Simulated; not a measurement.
## Structures of AgPd: which is lowest?

Plane-wave DFT with scalar-relativistic PAW potentials, cutoff 420 eV, Γ-centred meshes chosen by cell and gap, Gaussian smearing with energies taken to zero width. Every cell was relaxed (cell and atoms) in a run of its own, within the symmetry of its start. Functional: PBEsol.

Relaxed structures (starts from databases or built by putting these elements on another compound's sites):
A. P-6m2, 2 atoms in the computed cell, a = 2.784 Å, c = 4.623 Å; sites (symmetry × multiplicity) Ag -6m2 × 1, Pd -6m2 × 1; start: built
B. R-3m, 2 atoms in the computed cell, a = 2.792 Å, c = 13.755 Å; sites (symmetry × multiplicity) Ag -3m × 3, Pd -3m × 3; start: built

Problem. Rank them by energy. Could pressure change the order?

Solution.
| structure | group | E − E(lowest) (meV/atom) | V (Å³/atom) | gap on mesh (eV) |
| --- | --- | --- | --- | --- |
| B | R-3m | 0.0 | 15.48 | 0.00 |
| A | P-6m2 | 12.9 | 15.51 | 0.00 |

B is lowest, 13 meV/atom under A. The two lowest differ in volume by under 3 %, too little for a first-order estimate of what pressure does to that pair (other pairs aren't weighed here); with rigid cells even 3 % in favour of the higher one would need about 4 GPa. Other structures may lie lower than all of these, and vibrations aren't counted.

Timing: of two timed runs behind this (PBEsol cell relaxation; inputs of 2 atoms), the shorter took 81 s of wall time and the longer 84 s, on one thread (processor not recorded). The program was a development build.
